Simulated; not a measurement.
## ZnSe₂ under pressure: fit and missing row

ZnSe₂, Pa-3, a = 6.364 Å. The structure is a Materials Project entry; whether it is the stable form wasn't checked. The program: PBE, PAW, 420 eV, Γ-centred 4×4×4 mesh on 12 atoms, Gaussian smearing 0.02 eV; no spin polarisation. Cell and atoms are relaxed at each pressure, and no other structure is tried, so the rows at high pressure may lie past a change of phase.

```tsv
V (Å³/atom)	P (GPa)
17.404	19.95
?	10.02
19.962	5.02
20.800	1.99
21.479	0.00
22.324	-2.01
```

Q: Take V0 = 21.479 Å³/atom, fit the third-order Birch–Murnaghan form to the other rows, and predict the missing volume.

A: With the Eulerian strain f = ½[(V0/V)^(2/3) − 1] and y = P/[3f(1 + 2f)^(5/2)], the form is the line y = B0 + 1.5 B0 (B0′ − 4) f. Rows (f, y): 0.07528, 62.2; 0.02502, 59.2; 0.01082, 58.1; -0.01270, 56.3. Means f = 0.02460, y = 58.950; Σ(Δf)² = 0.004150, ΣΔfΔy = 0.2754; the slope is their ratio. y = 57.32 + 66.36 f GPa, so B0 = 57.3 GPa and B0′ = 4 + 2 × (66.36)/(3 × 57.32) = 4.77. P = 10.02 GPa is met at f = 0.04472 (y = 60.29), so V = V0 (1 + 2f)^(−3/2) = 18.889 Å³/atom. The run gave 18.892 Å³/atom, so the fit is 0.003 Å³/atom too low, within the rms miss on the fitted rows (0.004 Å³/atom).

The mesh isn't the same in all rows (4×4×4, 6×6×6).

The normalised pressure y rises with strain in every fitted row, from 56.3 to 62.2 GPa, so the lattice stiffens on compression somewhat faster than a second-order form, with B0′ fixed at 4, would allow. The likely reason lies in the pyrite-type bonding. Zn²⁺ has a filled d shell and sits among covalently bonded Se₂²⁻ dimers. The Se–Se bond within a dimer is stiff, so the softer Zn–Se bonds and the contacts between dimers probably take up most of the volume change, and closed-shell repulsion there grows steeply as they shorten. Volumes alone can't confirm this division; the relaxed Se positions would.

The close prediction at 10.02 GPa shows that a smooth third-order curve describes this structure well between the fitted points. As an interpolation, it is a mild test of B0′, whose value leans heavily on the most compressed row. B0 is better constrained, though PBE tends to underbind such solids, so the real material is probably somewhat denser and stiffer at zero pressure.

Run times: 12 of the runs behind this (inputs of 12 atoms) took 48 s to 2.5 min of wall time each (median 1.9 min), on 2 threads of AMD EPYC (Zen 3) or Arm Neoverse V1. Among them: PBE cell relaxation, 48 s. Launch command: `dft run input.yaml --threads 2 --pin off --max-ram 5120MiB --backend cpu --events-out ev --progress --plain --runs-dir out`. The hosts were shared, and the program was a development build.
